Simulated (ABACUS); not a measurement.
# MgSe (P6_3mc) in ABACUS: equation of state

How stiff is MgSe in PBE, and what volume does it want? The cell is scaled to several volumes.

Program: ABACUS 3.10.1. These are calculated values, not measurements. Logs are shortened: lines on timing, memory, paths and dates and some standing lists are left out, and cuts for length are marked.

### Step 1. The structure

Symmetry: P6_3mc, No. 186, hexagonal system. Conventional cell: a = 4.221 Å, b = 4.221 Å, c = 6.817 Å, α = 90.00°, β = 90.00°, γ = 120.00°. Se (site symmetry 3m) has 4 Mg at 2.57 to 2.58 Å as nearest neighbours. Mg (site symmetry 3m) has 4 Se at 2.57 to 2.58 Å as nearest neighbours.

The cell comes from a database or a generator and needn't be the stable form of this composition.

### Step 2. Equation of state, PBE, 24.72 Å³/atom (volume scaled by 0.94)

INPUT

```
INPUT_PARAMETERS
suffix              MgSe
calculation         scf
basis_type          pw
pseudo_dir          ./
symmetry            1
dft_functional      pbe
ecutwfc             87
pseudo_rcut         10
nspin               1
nbands              32
ks_solver           dav
smearing_method     fd
smearing_sigma      0.00367493
scf_thr             1e-08
scf_nmax            100
mixing_type         broyden
mixing_beta         0.7
cal_force           1
cal_stress          1
kpar                4
```

STRU

```
ATOMIC_SPECIES
Se 78.9710 Se.upf
Mg 24.3050 Mg.upf

LATTICE_CONSTANT
1.8897261246

LATTICE_VECTORS
4.1352906405 0.0000000000 0.0000000000
-2.0676453203 3.5812667468 0.0000000000
0.0000000000 0.0000000000 6.6775620933

ATOMIC_POSITIONS
Direct

Se
0.0
2
0.3333333333 0.6666666667 0.3766877600 1 1 1
0.6666666667 0.3333333333 0.8766877600 1 1 1

Mg
0.0
2
0.3333333333 0.6666666667 0.9983122400 1 1 1
0.6666666667 0.3333333333 0.4983122400 1 1 1
```

KPT

```
K_POINTS
0
Gamma
7 7 4 0 0 0
```

Potentials or basis: PseudoDojo NC SR 0.4.1 PBE standard, plane waves.

Started as:

```sh
OMP_NUM_THREADS=1 mpirun -np 4 abacus > log
```

running log:

```text
ABACUS v3.10.1

               Atomic-orbital Based Ab-initio Computation at UStc

 ------------------------------------------------------------------------------------

 READING GENERAL INFORMATION
                           global_out_dir = OUT.MgSe/
                           global_in_card = INPUT
                               pseudo_dir = ./
[... 8 lines left out ...]

 READING ATOM TYPE 1
                               atom label = Se
                      L=0, number of zeta = 1
                      L=1, number of zeta = 1
                      L=2, number of zeta = 1
             number of atom for this type = 2

 READING ATOM TYPE 2
                               atom label = Mg
                      L=0, number of zeta = 1
                      L=1, number of zeta = 1
                      L=2, number of zeta = 1
             number of atom for this type = 2

                        TOTAL ATOM NUMBER = 4
DIRECT COORDINATES
    atom                   x                   y                   z     mag                  vx                  vy                  vz
taud_Se1            0.3333333333        0.6666666667        0.3766877600  0.0000        0.0000000000        0.0000000000        0.0000000000
taud_Se2            0.6666666667        0.3333333333        0.8766877600  0.0000        0.0000000000        0.0000000000        0.0000000000
taud_Mg1            0.3333333333        0.6666666667        0.9983122400  0.0000        0.0000000000        0.0000000000        0.0000000000
taud_Mg2            0.6666666667        0.3333333333        0.4983122400  0.0000        0.0000000000        0.0000000000        0.0000000000

                          Volume (Bohr^3) = 667.356
                             Volume (A^3) = 98.8918

 Lattice vectors: (Cartesian coordinate: in unit of a_0)
             +4.13529                  +0                  +0
             -2.06765            +3.58127                  +0
                   +0                  +0            +6.67756
 Reciprocal vectors: (Cartesian coordinate: in unit of 2 pi/a_0)
            +0.241821           +0.139615                  -0
                   -0           +0.279231                  -0
                   +0                  -0           +0.149755
 The esolver type has been set to : ksdft_pw

                PAO radial cut off (Bohr) = 10

 Read in pseudopotential file is Se.upf
                     pseudopotential type = NC
          exchange-correlation functional = PBE
                 nonlocal core correction = 1
                        valence electrons = 16
                                     lmax = 2
                           number of zeta = 3
                     number of projectors = 6
                           L of projector = 0
[... 5 lines left out ...]
                PAO radial cut off (Bohr) = 10

 Read in pseudopotential file is Mg.upf
                     pseudopotential type = NC
          exchange-correlation functional = PBE
                 nonlocal core correction = 0
[... 180 lines left out ...]
 projector 4 L=1
      TOTAL NUMBER OF NONLOCAL PROJECTORS = 52

 Init Non-Local PseudoPotential table :
 Init Non-Local-Pseudopotential done.

                                     npwx = 9174

 Make real space PAO into reciprocal space.
       max mesh points in Pseudopotential = 1001
     dq(describe PAO in reciprocal space) = 0.01
                                    max q = 1124

 number of pseudo atomic orbitals for Se is 3
WARNING: norm of atomic wavefunction # 3 of atomic type Se is 0.999991, renormalized

 number of pseudo atomic orbitals for Mg is 3
WARNING: norm of atomic wavefunction # 3 of atomic type Mg is 0.9998, renormalized

 -------------------------------------------
 SELF-CONSISTENT
 -------------------------------------------
                                 init_chg = atomic

 PW ALGORITHM --------------- ION=   1  ELEC=   1--------------------------------

 Notice: Threshold on eigenvalues was too large.
 hsover_error=0.52 > DRHO=0.166894
 Origin diag ethr = 0.01
 New diag ethr = 0.000320949

 Density error is 0.167916242965
                          Error Threshold = 0.000320949365918
----------------------------------------------------------
     Energy           Rydberg                 eV
----------------------------------------------------------
 E_KohnSham     -722.8579862906      -9834.9874583578
 E_Harris       -718.2113259634      -9771.7664012382
 E_Fermi        0.4376302302         5.9542647480
----------------------------------------------------------
[... 63 lines left out ...]
 Density error is 8.75363683264e-09
                          Error Threshold = 2.32917984555e-10
----------------------------------------------------------
     Energy           Rydberg                 eV
----------------------------------------------------------
 E_KohnSham     -722.8899126960      -9835.4218393881
 E_KS(sigma->0) -722.8899126960      -9835.4218393881
 E_Harris       -722.8897754095      -9835.4199715098
 E_band         -110.5793115518      -1504.5087180222
 E_one_elec     -501.8987304810      -6828.6825535081
 E_Hartree      250.4322903119       3407.3061114326
 E_xc           -128.8255124889      -1752.7610176194
 E_Ewald        -342.5979600380      -4661.2843796932
 E_entropy(-TS) -0.0000000000        -0.0000000000
 E_descf        0.0000000000         0.0000000000
 E_exx          0.0000000000         0.0000000000
 E_Fermi        0.4618228859         6.2834227156
----------------------------------------------------------

 charge density convergence is achieved
 final etot is -9835.4218394 eV
 EFERMI = 6.2834227156 eV

 STATE ENERGY(eV) AND OCCUPATIONS    NSPIN == 1
 1/6 kpoint (Cartesian) = 0.0000 0.0000 0.0000 (9127 pws)
       1       -69.2693      0.0102041
       2       -69.2691      0.0102041
       3       -40.5961      0.0102041
       4       -40.5961      0.0102041
       5       -40.5959      0.0102041
       6       -40.5959      0.0102041
[... 194 lines left out ...]
      31        12.2248    3.02951e-53
      32        13.0986    7.80171e-61

------------------------------------------------------------------------------------------
 TOTAL-FORCE (eV/Angstrom)
------------------------------------------------------------------------------------------
                       Se1         0.0000000000         0.0000000000         0.0181131293
                       Se2         0.0000000000         0.0000000000         0.0181131293
                       Mg1         0.0000000000         0.0000000000        -0.0181131293
                       Mg2         0.0000000000         0.0000000000        -0.0181131293
------------------------------------------------------------------------------------------

----------------------------------------------------------------
 TOTAL-STRESS (KBAR)
----------------------------------------------------------------
        46.7200894680         0.0000000007         0.0000000000
         0.0000000007        46.7200894655         0.0000000000
        -0.0000000000         0.0000000000        45.8043723591
----------------------------------------------------------------
 TOTAL-PRESSURE: 46.414850 KBAR

 --------------------------------------------
 !FINAL_ETOT_IS -9835.4218393880782969 eV
 --------------------------------------------
```

Wall time 10 s (4 MPI ranks of AMD EPYC 9R45 (Zen 5), shared host); peak memory 0.84 GiB.

Results:

```
Free energy            : -9835.4218 eV
Pressure               : 4.6 GPa
Largest force          : 0.018 eV/Å
Band gap on the k mesh : 2.93 eV, direct
```

### Step 3. Equation of state, PBE, 25.25 Å³/atom (volume scaled by 0.96)

INPUT is that of step 2.

Changes to STRU since step 2:

```diff
@@ -8,5 +8,5 @@
 LATTICE_VECTORS
-4.1352906405 0.0000000000 0.0000000000
--2.0676453203 3.5812667468 0.0000000000
-0.0000000000 0.0000000000 6.6775620933
+4.1644133651 0.0000000000 0.0000000000
+-2.0822066826 3.6064877661 0.0000000000
+0.0000000000 0.0000000000 6.7245887279
```

KPT is that of step 2.

Potentials or basis: PseudoDojo NC SR 0.4.1 PBE standard, plane waves.

Started as:

```sh
OMP_NUM_THREADS=1 mpirun -np 4 abacus > log
```

Wall time 11 s (4 MPI ranks of AMD EPYC 9R45 (Zen 5), shared host); peak memory 0.76 GiB.

The run converged. Its results:

```
Free energy            : -9835.4745 eV
Pressure               : 3.4 GPa
Largest force          : 0.015 eV/Å
Band gap on the k mesh : 2.83 eV, direct
```

### Step 4. Equation of state, PBE, 25.78 Å³/atom (volume scaled by 0.98)

INPUT is that of step 3.

Changes to STRU since step 3:

```diff
@@ -8,5 +8,5 @@
 LATTICE_VECTORS
-4.1644133651 0.0000000000 0.0000000000
--2.0822066826 3.6064877661 0.0000000000
-0.0000000000 0.0000000000 6.7245887279
+4.1931343649 0.0000000000 0.0000000000
+-2.0965671825 3.6313608815 0.0000000000
+0.0000000000 0.0000000000 6.7709666674
```

KPT is that of step 3.

Started as:

```sh
OMP_NUM_THREADS=1 mpirun -np 4 abacus > log
```

It took 12 s on 4 MPI ranks of AMD EPYC 9R45 (Zen 5), shared host; peak memory 0.84 GiB.

It converged, with:

```
Free energy            : -9835.5111 eV
Pressure               : 2.2 GPa
Largest force          : 0.013 eV/Å
Band gap on the k mesh : 2.74 eV, direct
```

### Step 5. Equation of state, PBE, 26.30 Å³/atom

INPUT is that of step 4.

Changes to STRU since step 4:

```diff
@@ -8,5 +8,5 @@
 LATTICE_VECTORS
-4.1931343649 0.0000000000 0.0000000000
--2.0965671825 3.6313608815 0.0000000000
-0.0000000000 0.0000000000 6.7709666674
+4.2214672133 0.0000000000 0.0000000000
+-2.1107336067 3.6558978480 0.0000000000
+0.0000000000 0.0000000000 6.8167178300
```

KPT is that of step 4.

Started as:

```sh
OMP_NUM_THREADS=1 mpirun -np 4 abacus > log
```

Run time: 15 s. Hardware: 4 MPI ranks of AMD EPYC 9R45 (Zen 5), shared host; peak memory 0.88 GiB.

Results (log left out):

| Item | Value |
| --- | --- |
| Free energy | -9835.5335 eV |
| Pressure | 1.2 GPa |
| Largest force | 0.007 eV/Å |
| Band gap on the k mesh | 2.65 eV, direct |

### Step 6. Equation of state, PBE, 26.83 Å³/atom (volume scaled by 1.02)

INPUT is that of step 5.

Changes to STRU since step 5:

```diff
@@ -8,5 +8,5 @@
 LATTICE_VECTORS
-4.2214672133 0.0000000000 0.0000000000
--2.1107336067 3.6558978480 0.0000000000
-0.0000000000 0.0000000000 6.8167178300
+4.2494247646 0.0000000000 0.0000000000
+-2.1247123823 3.6801097976 0.0000000000
+0.0000000000 0.0000000000 6.8618629723
```

KPT is that of step 5.

Potentials or basis: PseudoDojo NC SR 0.4.1 PBE standard, plane waves.

Started as:

```sh
OMP_NUM_THREADS=1 mpirun -np 4 abacus > log
```

Run time: 15 s. Hardware: 4 MPI ranks of AMD EPYC 9R45 (Zen 5), shared host; peak memory 0.88 GiB.

Results (log left out):

```
Free energy            : -9835.5428 eV
Pressure               : 0.2 GPa
Largest force          : 0.005 eV/Å
Band gap on the k mesh : 2.57 eV, direct
```

### Step 7. Equation of state, PBE, 27.35 Å³/atom (volume scaled by 1.04)

INPUT is that of step 6.

Changes to STRU since step 6:

```diff
@@ -8,5 +8,5 @@
 LATTICE_VECTORS
-4.2494247646 0.0000000000 0.0000000000
--2.1247123823 3.6801097976 0.0000000000
-0.0000000000 0.0000000000 6.8618629723
+4.2770192051 0.0000000000 0.0000000000
+-2.1385096026 3.7040072841 0.0000000000
+0.0000000000 0.0000000000 6.9064217727
```

KPT is that of step 6.

Started as:

```sh
OMP_NUM_THREADS=1 mpirun -np 4 abacus > log
```

Wall time 15 s (4 MPI ranks of AMD EPYC 9R45 (Zen 5), shared host); peak memory 0.8 GiB.

It converged, with:

```
Free energy            : -9835.5402 eV
Pressure               : -0.6 GPa
Largest force          : 0.003 eV/Å
Band gap on the k mesh : 2.49 eV, direct
```

### Step 8. Equation of state, PBE, 27.88 Å³/atom (volume scaled by 1.06)

INPUT is that of step 7.

Changes to STRU since step 7:

```diff
@@ -8,5 +8,5 @@
 LATTICE_VECTORS
-4.2770192051 0.0000000000 0.0000000000
--2.1385096026 3.7040072841 0.0000000000
-0.0000000000 0.0000000000 6.9064217727
+4.3042621001 0.0000000000 0.0000000000
+-2.1521310501 3.7276003233 0.0000000000
+0.0000000000 0.0000000000 6.9504129063
```

KPT is that of step 7.

Started as:

```sh
OMP_NUM_THREADS=1 mpirun -np 4 abacus > log
```

It took 16 s on 4 MPI ranks of AMD EPYC 9R45 (Zen 5), shared host; peak memory 0.92 GiB.

The run converged. Its results:

* Free energy: -9835.5263 eV
* Pressure: -1.4 GPa
* Largest force: 0.004 eV/Å
* Band gap on the k mesh: 2.41 eV, direct

### Step 9. Equation of state, PBE

Potentials or basis: PseudoDojo NC SR 0.4.1 PBE standard, plane waves.

No new run: the results of the series are fitted here.

Results:

```
Equilibrium volume                        : 26.96 Å³/atom
Bulk modulus at fixed shape and positions : 46 GPa
Pressure derivative of the bulk modulus   : 3.6 (rough: it moves with the points fitted)
```

Energy against volume, from the lowest point:
| volume (Å³/atom) | energy (meV/atom) |
| --- | --- |
| 24.723 | 30.23 |
| 25.249 | 17.07 |
| 25.775 | 7.91 |
| 26.301 | 2.30 |
| 26.827 | 0.00 |
| 27.353 | 0.65 |
| 27.879 | 4.10 |

Caveat: the cell was scaled at fixed shape and fractional positions, which overstates the stiffness of a crystal with free parameters, most of all of layers and chains.
